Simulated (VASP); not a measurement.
Here is a VASP 6.6.1 calculation.

INCAR

```
SYSTEM = TiAs
PREC = Accurate ; ENCUT = 520
EDIFF = 1E-6 ; ISMEAR = -1
SIGMA = 0.05 ; LREAL = .FALSE.
LASPH = .TRUE. ; NELM = 100
ALGO = Fast ; ISIF = 2
LWAVE = .FALSE. ; LCHARG = .TRUE.
GGA = PE ; LELF = .TRUE.
LVHAR = .TRUE. ; NBANDS = 25
```

KPOINTS

```
Automatic mesh
0
G
  8 8 5
  0 0 0
```

File POSCAR:

```
TiAs
1.0
    3.6801875022      0.0000000000      0.0000000000
   -1.8400937511      3.1871358676      0.0000000000
    0.0000000000      0.0000000000      6.0236670400
As Ti
2 2
Direct
    0.3333333333      0.6666666667      0.2500000000
    0.6666666667      0.3333333333      0.7500000000
    0.0000000000      0.0000000000      0.0000000000
    0.0000000000      0.0000000000      0.5000000000
```

Potentials or basis: VASP PAW PBE potentials, release 64 (As, Ti_sv).

Launch:

```sh
$ cat potpaw_PBE.64/As/POTCAR potpaw_PBE.64/Ti_sv/POTCAR > POTCAR
$ mpirun -np 1 vasp_std > vasp.out
```

Task: What does it give for the band gap on the k mesh?

Result: None (metal or under the smearing width).

Task: Predict the pressure.

Result: 1.3 GPa.

Stress tensor (GPa, compression positive):
```
0.69 0.00 0.00
0.00 0.69 0.00
0.00 0.00 2.51
```

Time and hardware: the PBE single point behind this (4 atoms in its input) needed 2.7 min (wall time) on one MPI rank of Intel Xeon Platinum 8488C (Sapphire Rapids). The host was shared, so the time is rough.
